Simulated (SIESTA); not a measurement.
Crystal: Nd.

```
CELL_PARAMETERS angstrom
0.00000 2.60492 2.60492
2.60492 0.00000 2.60492
2.60492 2.60492 0.00000
ATOMIC_POSITIONS crystal
Nd 0.00000 0.00000 0.00000
```

This isn't the form of Nd at room conditions, which is double hcp.

* Program: SIESTA 5.4.2
* Task: single point
* Functional: PBE
* Potentials or basis: PseudoDojo 3+ lanthanides (4f in the core) (PBE files)
* Basis: DZP (energy shift 0.003 Ry; two zetas on semicore shells)
* Grid cutoff: 800 Ry
* Energy shift: 0.003 Ry
* k mesh: 9 × 9 × 9
* Occupations: fermi-dirac, width 0.05 eV
* Spin: collinear spin, ferromagnetic start
* Starting moments: [3.0] μB

On this cell: pressure 0.3 GPa; net moment 0.00 μB per cell; band gap on the k mesh none (metal or under the smearing width).

The same run follows on a disturbed copy (cell strained at random at fixed volume):

```
Nd
1.0
    -0.02405    2.62729    2.54351
     2.58449   -0.04135    2.56081
     2.57775    2.63785   -0.03461
Nd
1
Cartesian
  -0.0282 -0.0291 -0.0191
```

Question: What does the disturbed cell give?

Answer: The energy (extrapolated to zero smearing) moves by +3.1 meV/atom; pressure 0.3 GPa; net moment 0.00 μB per cell; band gap on the k mesh none (metal or under the smearing width).

Stress tensor (GPa, compression positive):
```
 0.40  0.33  0.18
 0.33 -0.09  0.56
 0.18  0.56  0.58
```

Caveats: the magnetic or orbital state may not be the lowest; spin-orbit coupling is left out, which moves the levels of the heavy elements; the 4f electrons are frozen in the core as for a trivalent ion, so they carry no moment and show no levels; the basis of atomic orbitals isn't converged, which shifts pressures, moduli and gaps.

Of two timed runs behind this (PBE single point), the shorter took 98 s of wall time and the longer 1.7 min, on one thread of Arm Neoverse V1. Launch command of the longer: `siesta Nd.fdf > Nd.out 2>&1`. The hosts were shared with other jobs, which can slow a run.
